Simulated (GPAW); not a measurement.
# BAs (F-43m) in GPAW: notebook, part 2 of 2

GPAW 26.7.0. Earlier steps stand in the parts before.

### 4 Dielectric tensor, PBE

This run uses another cell than the first one, of 13.08 Å³/atom, 0.960 times its volume.

run.py

```python
import numpy as np
from ase import Atoms
from ase.dft.bandgap import bandgap
from ase.io import write
from gpaw import GPAW, PW
from gpaw.response.df import DielectricFunction

atoms = Atoms(['As', 'B'],
              cell=[[0.0, 2.3562190158, 2.3562190158],
                    [2.3562190158, 0.0, 2.3562190158],
                    [2.3562190158, 2.3562190158, 0.0]],
              scaled_positions=[[0.75, 0.75, 0.75],
                                [0.0, 0.0, 0.0]],
              pbc=True)

calc = GPAW(mode=PW(600),
            xc='PBE',
            kpts={'size': (8, 8, 8), 'gamma': True},
            occupations={'name': 'fermi-dirac', 'width': 0.001},
            nbands=11,
            convergence={'density': 1e-06},
            maxiter=150,
            txt='gpaw.txt')
atoms.calc = calc
energy = atoms.get_potential_energy()
calc.write('gs.gpw')
write('result.traj', atoms)
print(f'Energy: {energy:.6f} eV')
print('Fermi level:', round(calc.get_fermi_level(), 4), 'eV')
print(f'Gap: {bandgap(calc)[0]:.4f} eV, direct: {bandgap(calc, direct=True)[0]:.4f} eV')

for size in [(24, 24, 24)]:
    name = 'x'.join(str(n) for n in size)
    dense = calc.fixed_density(kpts={'size': size, 'gamma': True},
                               nbands=30, convergence={'bands': 24, 'eigenstates': 1e-7},
                               update_fermi_level=True, txt=f'dense-{name}.txt')
    dense.write(f'{name}.gpw', mode='all')
    df = DielectricFunction(f'{name}.gpw', frequencies=np.array([0.0]), hilbert=False, eta=0.001,
                            ecut=80, nbands=24, intraband=False, txt=f'df-{name}.txt')
    for xc in ['RPA']:
        for direction in ['x', 'y', 'z', [0, 1, 1], [1, 0, 1], [1, 1, 0]]:
            e0, e = df.get_macroscopic_dielectric_constant(xc=xc, direction=direction)
            print(f'{name} {xc} {direction}: {e0:.4f} without, {e:.4f} with local fields')
```

Potentials or basis: GPAW PAW data sets (gpaw-data 1.2.1), pw.

Launch:

```sh
$ OMP_NUM_THREADS=1 python run.py
```

gpaw.txt:

```text
__  _  _
 | _ |_)|_||  |
 |__||  | ||/\| - 26.7.0

Input parameters:
  mode=PW(ecut=600.0),
  convergence={'density': 1e-06},
  kpts=MonkhorstPack(size=(8, 8, 8), gamma=True),
  maxiter=150,
  nbands=11,
  occupations=Occupations(name='fermi-dirac', width=0.001),
  xc=XC(name='PBE')

Diagonalizing LCAO Hamiltonian
Converting LCAO to pw mode

                   As

       B

Atoms  # Å, Bohr magnetons
|   | symbol |        x |        y |        z |    initial magnetic moments |
|---|--------|----------|----------|----------|-----------------------------|
| 0 |     As | 3.534329 | 3.534329 | 3.534329 | ( 0.0000,  0.0000,  0.0000) |
| 1 |      B | 0.000000 | 0.000000 | 0.000000 | ( 0.0000,  0.0000,  0.0000) |

Unit cell  # Å
| periodic |        x |        y |        z |  lengths |    angles |
|----------|----------|----------|----------|----------|-----------|
|      yes | 0.000000 | 2.356219 | 2.356219 | 3.332197 | 60.000000 |
|      yes | 2.356219 | 0.000000 | 2.356219 | 3.332197 | 60.000000 |
|      yes | 2.356219 | 2.356219 | 0.000000 | 3.332197 | 60.000000 |

Number of symmetries: 24
Symmetry operations  # r_c * U_cc + t_c -> r_c
|    | kind |            matrix            |
|----|------|------------------------------|
|  0 |  E   |  1, 0, 0,  0, 1, 0,  0, 0, 1 |
|  1 |  σ   |  1, 0, 0,  0, 0, 1,  0, 1, 0 |
|  2 |  σ   |  1, 0,-1,  0, 1,-1,  0, 0,-1 |
|  3 |  C3  |  1, 0,-1,  0, 0,-1,  0, 1,-1 |
|  4 |  C3  |  1,-1, 0,  0,-1, 1,  0,-1, 0 |
|  5 |  σ   |  1,-1, 0,  0,-1, 0,  0,-1, 1 |
|  6 |  σ   |  0, 1, 0,  1, 0, 0,  0, 0, 1 |
[... 132 lines left out ...]
occupation numbers:
  Fermi-Dirac:
    width: 0.0010  # eV

poisson solver:
  ecut: 4800.0  # eV

xc functional:
  name: PBE with 2 nearest neighbor stencil

convergence criteria:
- Maximum integral of absolute [dens]ity change: 1e-06 electrons / valence electron
- Maximum [total energy] change in last 3 cyles: 0.0005 eV / valence electron
- Maximum integral of absolute [eigenst]ate change: 4e-08 eV^2 / valence electron
maximum number of iterations: 150

SCF iterations
|iter     | |      energy | eigst |  dens |
|---------|-|-------------|-------|-------|
|iter:   1| |  -12.000899 | -0.27 |       |
|iter:   2| |  -11.870316 | -2.29 | -0.70 |
|iter:   3| |  -11.353281 | -1.71 | -0.75 |
|iter:   4| |  -11.350253 | -3.11 | -1.44 |
|iter:   5| |  -11.350816c| -3.99 | -1.89 |
|iter:   6| |  -11.350855c| -5.72 | -2.64 |
|iter:   7| |  -11.350856c| -7.54c| -3.62 |
|iter:   8| |  -11.350856c| -8.57c| -4.14 |
|iter:   9| |  -11.350856c| -9.49c| -5.40 |
|iter:  10| |  -11.350856c| -9.94c| -5.84 |
|iter:  11| |  -11.350856c|-11.46c| -7.05c|

Converged in 11 steps
Energy contributions relative to reference atoms: (reference = -62172.463167)

Energy contributions:
  Kinetic:          24.879588
  Coulomb:         -21.623390
  Zero:             -0.010025
  External:          0.000000
  Xc:              -14.597028
  Entropy:          -0.000000
  Spinorbit:         0.000000
  ----------------------------
  Free energy:     -11.350856
  Extrapolated:    -11.350856

dipole moment: (-3.088046, -3.088046, -3.088046)  # |e|*Ang

Fermi level: 9.150
Eigenvalues  # (at kpt = [0.000, 0.000, 0.000])
| band index |      eig [eV] | occ [0-2] |
|------------|---------------|-----------|
|          0 |        -7.260 |     2.000 |
|          1 |         8.511 |     2.000 |
|          2 |         8.511 |     2.000 |
|          3 |         8.511 |     2.000 |
|          4 |        11.858 |     0.000 |
|          5 |        11.858 |     0.000 |
|          6 |        11.858 |     0.000 |
|          7 |        13.772 |     0.000 |
|          8 |        18.368 |     0.000 |
|          9 |        21.772 |     0.000 |
|         10 |        21.794 |     0.000 |

Gap: 1.158 eV
Transition (v -> c):
  (s=0, k=0, n=3, [0.00, 0.00, 0.00]) -> (s=0, k=12, n=4, [0.38, 0.38, 0.00])
Direct/indirect transitions are different
Direct gap: 3.347 eV
Transition at: (s=0, k=0, n=3, [0.00, 0.00, 0.00])
# Writing to gs.gpw (mode='')
```

stdout:

```text
Energy: -11.350856 eV
Fermi level: 9.1501 eV
Gap: 1.1575 eV, direct: 3.3470 eV
24x24x24 RPA x: 9.8290 without, 9.0412 with local fields
24x24x24 RPA y: 9.8290 without, 9.0412 with local fields
24x24x24 RPA z: 9.8290 without, 9.0412 with local fields
24x24x24 RPA [0, 1, 1]: 9.8290 without, 9.0412 with local fields
24x24x24 RPA [1, 0, 1]: 9.8290 without, 9.0412 with local fields
24x24x24 RPA [1, 1, 0]: 9.8290 without, 9.0412 with local fields
```

Hardware: 1 thread of Intel Xeon at 2.50GHz (Skylake/Cascade Lake), shared host.

What came out:

```yaml
Free_energy: -11.3509 eV
Band_gap_on_the_k_mesh: 1.16 eV, indirect (least direct gap 3.35 eV)
Electronic_dielectric_tensor_diagonal: 9.04
```

Electronic dielectric tensor:
```
9.04 0.00 0.00
0.00 9.04 0.00
0.00 0.00 9.04
```

Caveat: the long-wavelength limit can be off by a per cent or two. As with any semilocal functional, this PBE gap is likely too small.

### 5 Summary

| task | level | potentials or basis | cell | cutoff (eV) | smearing | eigensolver | response ecut | response k mesh | response bands | kernels | gap on the mesh (eV) |
| --- | --- | --- | --- | --- | --- | --- | --- | --- | --- | --- | --- |
| equation of state | OLYP+D3(BJ) | PAW data sets generated in the run's folder for this functional, pw | F-43m, 13.63 Å³/atom | 800 | fermi-dirac 0.05 eV | davidson | - | - | - | - | - |
| dielectric tensor | PBE | GPAW PAW data sets (gpaw-data 1.2.1), pw | F-43m, 12.81 Å³/atom | 600 | fermi-dirac 0.001 eV | - | 80 eV | 24 × 24 × 24 | 24 | ["RPA"] | 1.14 |
| dielectric tensor | PBE | GPAW PAW data sets (gpaw-data 1.2.1), pw | F-43m, 13.08 Å³/atom | 600 | fermi-dirac 0.001 eV | - | 80 eV | 24 × 24 × 24 | 24 | ["RPA"] | 1.16 |

Alike in all rows: no spin polarisation; k mesh 8 × 8 × 8.

Caveats: the long-wavelength limit can be off by a per cent or two (some runs); the minimum lies near or beyond the end of the volumes run (some runs).

Absolute energies hang on the potentials; compare differences alone.
